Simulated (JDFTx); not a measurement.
SnS:

```
CELL_PARAMETERS angstrom
2.07400 -5.74000 0.00000
2.07400 5.74000 0.00000
0.00000 0.00000 4.17700
ATOMIC_POSITIONS crystal
Sn 0.12000 0.88000 0.75000
Sn 0.88000 0.12000 0.25000
S 0.34900 0.65100 0.75000
S 0.65100 0.34900 0.25000
```

Measurements of this composition are mostly on another form, of space group No. 62.

```yaml
Program: JDFTx 1.7.0 (patched build)
Task: relaxation of cell and atoms
Functional: RPBE
Potentials_or_basis: PseudoDojo-SR-PBE-0.5-standard
Cutoff: 980 eV
Density_cutoff: 7837 eV
k_mesh: 3 × 3 × 3
Occupations: fermi-dirac, width 0.05 eV
Spin: no spin polarisation
```

At the start: pressure 0.4 GPa; volume 24.86 Å³/atom.

How do energy, volume and symmetry change on relaxing?

Over 12 steps the energy falls by 35.0 meV/atom and the volume is 26.99 Å³/atom (+8.6 %); space group Cmcm (No. 63, to 0.05 Å).

Step by step:
| step | energy change (eV) | largest force (eV/Å) | pressure (GPa) | volume (Å³) |
| --- | --- | --- | --- | --- |
| 1 | 0.0000 | 0.4203 | 0.44 | 99.45 |
| 2 | -0.0316 | 0.2871 | 0.67 | 99.72 |
| 3 | -0.0852 | 0.2987 | 0.00 | 101.68 |
| 4 | -0.1133 | 0.1315 | 0.25 | 102.87 |
| 5 | -0.1304 | 0.0891 | -0.04 | 105.04 |
| 6 | -0.1396 | 0.0168 | 0.14 | 107.12 |
| 7 | -0.1396 | 0.0399 | -0.22 | 107.99 |
| 8 | -0.1397 | 0.0355 | -0.22 | 108.07 |
| 9 | -0.1398 | 0.0292 | -0.23 | 108.31 |
| 10 | -0.1400 | 0.0025 | -0.03 | 108.14 |
| 11 | -0.1401 | 0.0058 | -0.01 | 108.06 |
| 12 | -0.1401 | 0.0089 | 0.03 | 107.96 |

Final structure:
```
Sn S
1.0
     2.07242   -6.24112    0.00000
     2.07242    6.24112    0.00000
     0.00000    0.00000    4.17346
Sn S
2 2
Direct
  0.14043 0.85957 0.75000
  0.85957 0.14043 0.25000
  0.35235 0.64765 0.75000
  0.64765 0.35235 0.25000
```

Caveat: the k mesh is coarse (spacing up to 0.54 Å⁻¹), so the values aren't converged; the plane waves are those of the starting cell, so after so large a change of volume the result is rough; the potentials were made for another functional, which shifts forces and pressure.

The RPBE cell relaxation behind this (4 atoms in its input) took 20 min of wall time on one thread of Arm Neoverse V1. Launch command: `jdftx -c 1 -i SnS.in -o SnS.out`. The host was shared with other jobs.
